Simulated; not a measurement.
Take a crystal in which Sr has been replaced by Ca on all its sites, with the cell rescaled by a rough guess (in some cases also distorted within its space group) and nothing relaxed:

```
CELL_PARAMETERS angstrom
4.93398 0.00000 0.00000
0.00000 4.93398 0.00000
0.00000 0.00000 5.00368
ATOMIC_POSITIONS crystal
Ca 0.00000 0.00000 0.00000
Pb 0.50000 0.50000 0.00000
Pb 0.00000 0.50000 0.50000
Pb 0.50000 0.00000 0.50000
```

Level of theory: DFT PBE, scalar-relativistic, plane waves, PAW.

Plane waves to 420 eV, a k mesh through Γ of 8×8×8 on the computed 4-atom cell and Gaussian smearing (0.10 eV); no spin polarisation.

Question: What pressure does the cell carry?

Answer: The pressure is 0.2 GPa (positive in compression), so the cell would hardly change its volume.

Question: Is it a metal on this mesh?

Answer: Yes, a band crosses the Fermi level.

Question: What is its energy against the elements in their standard states?

Answer: -0.329 eV/atom at this unrelaxed geometry, with the elements in the same functional.

Spin-orbit coupling is left out, which matters for the bands of heavy elements.

Timing: 3 timed runs behind this needed 3.5 to 37 s of wall time each, on one thread (processor not recorded). Of these: PBE single point, 37 s. Launch command of the longest: `dft run input.yaml --threads 1 --pin off --max-ram 1331MiB --backend cpu --events-out ev --progress --plain --runs-dir out`. The program was a development build.
